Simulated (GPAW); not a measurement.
Ti:

```xyz
2
Lattice="2.9500 0.0000 0.0000 -1.4750 2.5548 0.0000 0.0000 0.0000 4.6800" Properties=species:S:1:pos:R:3 pbc="T T T"
Ti    1.4750    0.8516    3.5100
Ti    0.0000    1.7032    1.1700
```

- Program: GPAW 26.7.0
- Task: relaxation of cell and atoms
- Functional: PBEsol
- Dispersion: D4
- Potentials or basis: PAW data sets generated in the run's folder for this functional
- Cutoff: 600 eV
- Basis: pw
- k mesh: 9 × 9 × 5
- Occupations: fermi-dirac, width 0.05 eV
- Spin: no spin polarisation

At the start: pressure -7.3 GPa; volume 17.64 Å³/atom.

How do energy, volume and symmetry change on relaxing?

Over 4 steps the energy falls by 21.4 meV/atom and the volume is 16.50 Å³/atom (-6.4 %); space group P6_3/mmc (No. 194, to 0.05 Å).

Step by step:
```csv
step,energy change (eV),largest force (eV/Å),pressure (GPa),volume (Å³)
1,0.0000,0.0000,-7.33,35.27
2,-0.0214,0.0000,-5.61,34.67
3,-0.0422,0.0000,0.37,32.90
4,-0.0429,0.0000,-0.01,33.00
```

Final structure:
```
Ti
1.0
     2.88775    0.00000    0.00000
    -1.44388    2.50087    0.00000
     0.00000    0.00000    4.56957
Ti
2
Cartesian
  1.4439 0.8336 3.4272
  0.0000 1.6672 1.1424
```

Caveat: the real-space grid changes only in steps as the cell moves; pairwise dispersion overbinds metals, which lowers pressure and volume.

Timing: the PBEsol+D4 cell relaxation behind this (2 atoms in its input) needed 1.8 min of wall time on one thread of Arm Neoverse V1. The host was shared, so the time is rough.
